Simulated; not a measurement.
RbAu:

```xyz
2
Lattice="4.0980 0.0000 0.0000 0.0000 4.0980 0.0000 0.0000 0.0000 4.0980" Properties=species:S:1:pos:R:3 pbc="T T T"
Au    0.0000    0.0000    0.0000
Rb    2.0490    2.0490    2.0490
```

Base run:

```yaml
Program: an electronic-structure code
Functional: PBEsol
Potentials_or_basis: built-in PAW
Cutoff: "420 eV (not typed: the program's choice for these potentials)"
k_mesh: 7 × 7 × 7
Occupations: fermi-dirac, width 0.05 eV
Spin: no spin polarisation
```

Its results: pressure -0.8 GPa.

Problem. After a change of settings the same cell gave: pressure 0.0 GPa. Which change was it?
A. functional from PBEsol to LDA
B. functional from PBEsol to PBE
C. functional from PBEsol to r2SCAN; cutoff from 420 eV (not typed: the program's choice for these potentials) to 500 eV (not typed: the program's choice for these potentials)

Solution. C.

Caveats: the PAW data sets come from PBE, with cores solved anew for the run's functional, which leaves a small shift of forces and pressure.

Timing: 4 timed runs behind this (inputs of 2 atoms) took 2.3 to 3.9 s of wall time each, on 2 threads of Intel Xeon Platinum 8259CL (Skylake/Cascade Lake). The hosts were shared, so the times are rough. The program was a development build.
